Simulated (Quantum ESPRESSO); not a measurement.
A calculation with Quantum ESPRESSO 7.5 of AgAu (ASE script, structure from a P1 CIF):

The input run.py:

```python
import numpy as np
from ase.calculators.espresso import Espresso, EspressoProfile
from ase.io import read

atoms = read('AgAu.cif')

input_data = {
    'control': {'calculation': 'scf', 'prefix': 'pwscf', 'outdir': './tmp', 'tprnfor': True, 'tstress': True, 'disk_io': 'nowf'},
    'system': {'ecutwfc': 56.0, 'ecutrho': 448.0, 'nbnd': 22, 'occupations': 'smearing', 'smearing': 'fd', 'degauss': 0.00367493},
    'electrons': {'conv_thr': 4e-10, 'electron_maxstep': 120, 'mixing_beta': 0.5},
}
pseudopotentials = {'Au': 'au_pbesol_v1.uspp.F.UPF', 'Ag': 'ag_pbesol_v1.4.uspp.F.UPF'}
profile = EspressoProfile(command='mpirun -n 2 pw.x -nk 2', pseudo_dir='pseudo')
dft = Espresso(profile=profile, input_data=input_data, pseudopotentials=pseudopotentials, kpts=(11, 11, 11), koffset=(0, 0, 0))
atoms.calc = dft

print(f'energy {atoms.get_potential_energy():.8f} eV')
print('forces (eV/A)')
print(np.round(atoms.get_forces(), 6))
print('stress (eV/A^3, Voigt)')
print(np.round(atoms.get_stress(), 8))
print(f'Fermi level {dft.get_fermi_level():.4f} eV')
```

File AgAu.cif:

```cif
data_AgAu
_cell_length_a 5.02112685
_cell_length_b 5.02112685
_cell_length_c 5.02112685
_cell_angle_alpha 33.75075552
_cell_angle_beta 33.75075552
_cell_angle_gamma 33.75075552
_space_group_name_H-M_alt 'P1'
_space_group_name_Hall 'P 1'
_space_group_IT_number 1
loop_
_space_group_symop_operation_xyz
'x,y,z'
loop_
_atom_site_label
_atom_site_type_symbol
_atom_site_symmetry_multiplicity
_atom_site_Wyckoff_symbol
_atom_site_fract_x
_atom_site_fract_y
_atom_site_fract_z
_atom_site_occupancy
Au1 Au 1 a 0.5000000000 0.5000000000 0.5000000000 1
Ag1 Ag 1 a 0.0000000000 0.0000000000 0.0000000000 1
```

Potentials or basis: GBRV 1.5 PBEsol.

Command:

```sh
$ OMP_NUM_THREADS=1 python run.py
```

The cell comes from a database or a generator and needn't be the stable form of this composition.

Task: Write the same calculation in another form: native input, structure typed inline.

Result: As run:

pw.in

```
&CONTROL
  calculation = 'scf'
  prefix = 'pwscf'
  outdir = './tmp'
  pseudo_dir = './pseudo'
  tprnfor = .true.
  tstress = .true.
  disk_io = 'low'
/
&SYSTEM
  ibrav = 0
  celldm(1) = 8
  nat = 2
  ntyp = 2
  ecutwfc = 56
  ecutrho = 448
  nbnd = 22
  occupations = 'smearing'
  smearing = 'fd'
  degauss = 0.00367493
/
&ELECTRONS
  conv_thr = 4d-10
  electron_maxstep = 120
  mixing_beta = 0.5
/
ATOMIC_SPECIES
Au   196.9666 au_pbesol_v1.uspp.F.UPF
Ag   107.8682 ag_pbesol_v1.4.uspp.F.UPF
CELL_PARAMETERS alat
  0.3443052339246   0.1987847194808   1.1174520039864
 -0.3443052339246   0.1987847194808   1.1174520039864
  0.0000000000000  -0.3975694389853   1.1174520039864
ATOMIC_POSITIONS crystal
Au     0.5000000000    0.5000000000    0.5000000000
Ag     0.0000000000    0.0000000000    0.0000000000
K_POINTS automatic
11 11 11 0 0 0
```

File pp_density.in:

```
&INPUTPP
  prefix = 'pwscf'
  outdir = './tmp'
  filplot = 'density.dat'
  plot_num = 0
/
&PLOT
  nfile = 1
  filepp(1) = 'density.dat'
  iflag = 3
  output_format = 6
  fileout = 'density.cube'
/
```

Contents of pp_potential.in:

```
&INPUTPP
  prefix = 'pwscf'
  outdir = './tmp'
  filplot = 'potential.dat'
  plot_num = 11
/
&PLOT
  nfile = 1
  filepp(1) = 'potential.dat'
  iflag = 3
  output_format = 6
  fileout = 'potential.cube'
/
```

Potentials or basis: GBRV 1.5 PBEsol.

The run is started by

```bash
$ OMP_NUM_THREADS=1 mpirun -n 2 pw.x -nk 2 -in pw.in > pw.out
$ OMP_NUM_THREADS=1 mpirun -n 1 pp.x -in pp_density.in > pp_density.out
$ OMP_NUM_THREADS=1 mpirun -n 1 pp.x -in pp_potential.in > pp_potential.out
```

Both were run:

|  | ASE script, structure from a P1 CIF | native input, structure typed inline |
| --- | --- | --- |
| Pressure | -5.1 GPa | -5.1 GPa |
| Band gap on the k mesh | none (metal or under the smearing width) | none (metal or under the smearing width) |

Keys that steer only the numerical path or the files written may differ.

Of two timed runs behind this (PBEsol single point; inputs of 2 atoms), the shorter needed 91 s of wall time and the longer 6.3 min, on 2 MPI ranks of Arm Neoverse V2. The hosts were shared, so the times are rough.
